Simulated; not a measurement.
From the elastic tensor of AlAs to moduli and sound speeds

Computed with an electronic-structure code, DFT PBEsol, scalar-relativistic, plane waves, PAW. Settings: 420 eV plane-wave cutoff, Γ-centred 8×8×8 mesh, fixed occupations. No spin polarisation.

The structure is cubic, space group F-43m (No. 216). Conventional cell: a = 5.675 Å, b = 5.675 Å, c = 5.675 Å, α = 90.00°, β = 90.00°, γ = 90.00°. Around Al (site symmetry -43m) lie 4 As at 2.46 Å. As (site symmetry -43m) has 4 Al at 2.46 Å as nearest neighbours.

Relaxed-ion constants (GPa, on the Cartesian axes of the calculation):
```
108.0  54.4  54.4   0.0   0.0   0.0
 54.4 108.0  54.4   0.0   0.0   0.0
 54.4  54.4 108.0   0.0   0.0   0.0
  0.0   0.0   0.0  51.5   0.0   0.0
  0.0   0.0   0.0   0.0  51.5   0.0
  0.0   0.0   0.0   0.0   0.0  51.5
```

Density 3.704 g/cm³; 2 atoms in 45.68 Å³.

The values that follow are for a polycrystal of randomly turned grains, by Hill's mean where one number stands.

With S = C⁻¹: B_V = (C11+C22+C33+2(C12+C13+C23))/9, G_V = (C11+C22+C33−C12−C13−C23+3(C44+C55+C66))/15, 1/B_R = S11+S22+S33+2(S12+S13+S23), 15/G_R = 4(S11+S22+S33−S12−S13−S23)+3(S44+S55+S66); Hill is their mean. Then v_l = √((B+4G/3)/ρ), v_t = √(G/ρ), v_m = [(2/v_t³+1/v_l³)/3]^(−1/3) and Θ = (ħ/k_B)·v_m·(6π²n/V)^(1/3) for n atoms in the volume V; E = 9BG/(3B+G), ν = (3B−2G)/(2(3B+G)) and A^U = 5G_V/G_R + B_V/B_R − 6.

- Bulk modulus, Voigt / Reuss / Hill: 72.3 / 72.3 / 72.3 GPa
- Shear modulus, Voigt / Reuss / Hill: 41.6 / 37.6 / 39.6 GPa
- Young's modulus: 100 GPa
- Poisson ratio: 0.268
- Pugh ratio B/G: 1.82
- Universal anisotropy index: 0.53
- Longitudinal and transverse sound speeds: 5811 and 3270 m/s
- Debye temperature from the mean sound speed: 382 K

Cost: 1 run of about 1.1 core-minutes, on Intel Xeon Platinum 8375C (Ice Lake) (shared hosts).

The elastic tensor satisfies the cubic stability conditions for small homogeneous strains, but its resistance to shear depends strongly on direction. C44 is 51.5 GPa, roughly twice the tetragonal shear stiffness (C11−C12)/2, so Young's modulus is largest along the ⟨111⟩ bond directions and smallest along ⟨100⟩. This follows from the open tetrahedral network: to first order, tetragonal shear changes bond angles but not bond lengths, so it is opposed mainly by the weaker bond-bending forces of the directional sp³ bonds. The C44 strain also stretches bonds, although displacement of the Al and As sublattices against each other relieves part of the cost. The near equality of C12 and C44 is therefore no evidence of purely central forces, which between nearest neighbours alone would leave the lattice without tetragonal shear stiffness.

The Pugh ratio of 1.82 would conventionally suggest ductility, whereas AlAs is brittle at room temperature. That empirical criterion, drawn from metals, misses the high lattice resistance to dislocation motion in covalent crystals.
